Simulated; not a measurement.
Crystal: SbAs.

```
Sb As
1.0
     2.03271    1.17359    3.71659
    -2.03271    1.17359    3.71659
     0.00000   -2.34718    3.71659
Sb As
1 1
Direct
  0.77090 0.77090 0.77090
  0.22910 0.22910 0.22910
```

The cell is a database's computed one.

* Program: an electronic-structure code
* Task: relaxation of cell and atoms
* Functional: PBE
* Dispersion: D3(BJ)
* Potentials or basis: built-in PAW
* Cutoff: 420 eV (not typed: the program's choice for these potentials)
* k mesh: 8 × 8 × 8
* Occupations: fermi-dirac, width 0.05 eV
* Spin: no spin polarisation

At the start: volume 26.60 Å³/atom.

Task: How do energy, volume and symmetry change on relaxing?

Result: It ends after 7 steps and the volume is 25.04 Å³/atom (-5.9 %); space group R3m (No. 160, to 0.05 Å).

The path:
| step | energy change (eV) | largest force (eV/Å) | volume (Å³) |
| --- | --- | --- | --- |
| 1 | 0.0000 | 0.1624 | 53.20 |
| 2 | -0.0138 | 0.1258 | 48.59 |
| 3 | -0.0222 | 0.1944 | 48.82 |
| 4 | -0.0303 | 0.0387 | 50.36 |
| 5 | -0.0308 | 0.0009 | 50.11 |
| 6 | -0.0308 | 0.0020 | 50.08 |
| 7 | -0.0303 | 0.0020 | 50.08 |

Final structure:
```yaml
crystal:
  lattice:
    - [2.03024, 1.17216, 3.50760]
    - [-2.03024, 1.17216, 3.50760]
    - [0.00000, -2.34432, 3.50760]
  atoms:
    - { symbol: Sb, position: [0.76634, 0.76634, 0.76634] }
    - { symbol: As, position: [0.23366, 0.23366, 0.23366] }
```

Caveat: the plane-wave basis is chosen anew once the cell has moved, so the energies of steps on either side of that aren't comparable; pairwise dispersion overbinds metals, which lowers pressure and volume.

Run time: the PBE+D3(BJ) cell relaxation behind this (2 atoms in its input) took 22 s of wall time on 2 threads of Arm Neoverse V2, with a peak memory of 0.4 GiB. Command: `dft run input.yaml --threads 2 --pin off --max-ram 5632MiB --backend cpu --events-out ev --progress --plain --runs-dir out`. The host was shared, so the time is rough. The program was a development build.
